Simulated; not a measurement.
## GdPd3 (Pm-3m): the volume from the results

The reference geometry is a structure as deposited in COD; nothing is relaxed.

Functional, mesh and filling: PBE, 8×8×8 k mesh, Fermi–Dirac smearing of 0.05 eV. PAW means the program on its default frozen-core files. Site moments are integrated in spheres about the atoms.

The input and its command:

```yaml
crystal:
  lattice:
    - [4.08, 0.0, 0.0]
    - [0.0, 4.08, 0.0]
    - [0.0, 0.0, 4.08]
  atoms:
    - { symbol: Gd, position: [0.0, 0.0, 0.0], spin: 7.0 }
    - { symbol: Pd, position: [0.0, 0.5, 0.5] }
    - { symbol: Pd, position: [0.5, 0.0, 0.5] }
    - { symbol: Pd, position: [0.5, 0.5, 0.0] }
magnetization:
  spin_polarized: true
kpoints:
  mp_grid: { grid: [8, 8, 8] }
scf:
  occupations: { method: fermi_dirac, width: 0.05 }
hamiltonian:
  xc: pbe
  pseudopotentials: { kind: paw }
output:
  forces: true
  stress: true
  eigenvalues: true
  populations: true
  write_density: true
  write_potential: true
  elf: true
  volumetric_format: npy
```

Command: `dft run input.yaml --threads 2 --pin off --max-ram 6144MiB --backend cpu --events-out ev --progress --plain --runs-dir out`

The cell is scaled evenly, and every run starts from the same moments. Some of the runs:

```csv
V/V₀,cell moment (μB),largest site moment (μB),F − F(V₀) (meV/atom),pressure (GPa)
0.7,7.03,6.79,1667,135.2
0.94,7.01,6.90,76,17.8
1.12,7.04,6.94,9,-6.7
```

Problem. Another run of the series gave cell moment (μB) = 7.02, largest site moment (μB) = 6.83, F − F(V₀) (meV/atom) = 967, pressure (GPa) = 88.0. At which V/V₀ was it made?
A. 0.76
B. 0.82
C. 1.2
D. 0.88
E. 1.06

Solution. A. V/V₀ = 0.76.

Problem. Another run of the series gave cell moment (μB) = 7.03, largest site moment (μB) = 6.93, F − F(V₀) (meV/atom) = -17, pressure (GPa) = -1.1. At which V/V₀ was it made?
A. 1.06
B. 0.82
C. 0.76
D. 0.88
E. 1.2

Solution. A. V/V₀ = 1.06.

The whole series:

```csv
V/V₀,cell moment (μB),largest site moment (μB),F − F(V₀) (meV/atom),pressure (GPa)
0.7,7.03,6.79,1667,135.2
0.76,7.02,6.83,967,88.0
0.82,7.02,6.86,516,55.8
0.88,7.01,6.88,237,33.5
0.94,7.01,6.90,76,17.8
1,7.02,6.92,0,6.8
1.06,7.03,6.93,-17,-1.1
1.12,7.04,6.94,9,-6.7
1.2,7.05,6.96,88,-11.7
```

Without U a semilocal functional puts the f levels too near the Fermi level, which can change moments and the order of magnetic states; site and cell moments are spin moments. Under strong compression frozen cores are worth checking against an all-electron run. Spin–orbit coupling is left out although heavy atoms are present. With open f shells a run can end in a state that isn't the lowest. The magnetic state is the one that this cell and start allow. It needn't be the compound's measured order, which may need a larger cell or be absent.

Timing: 9 timed runs behind this (inputs of 4 atoms) took 2.9 to 4 s of wall time each (median 3.6 s), on 2 threads of AMD EPYC 9R45 (Zen 5). The hosts were shared, so the times are rough. The program was a development build.
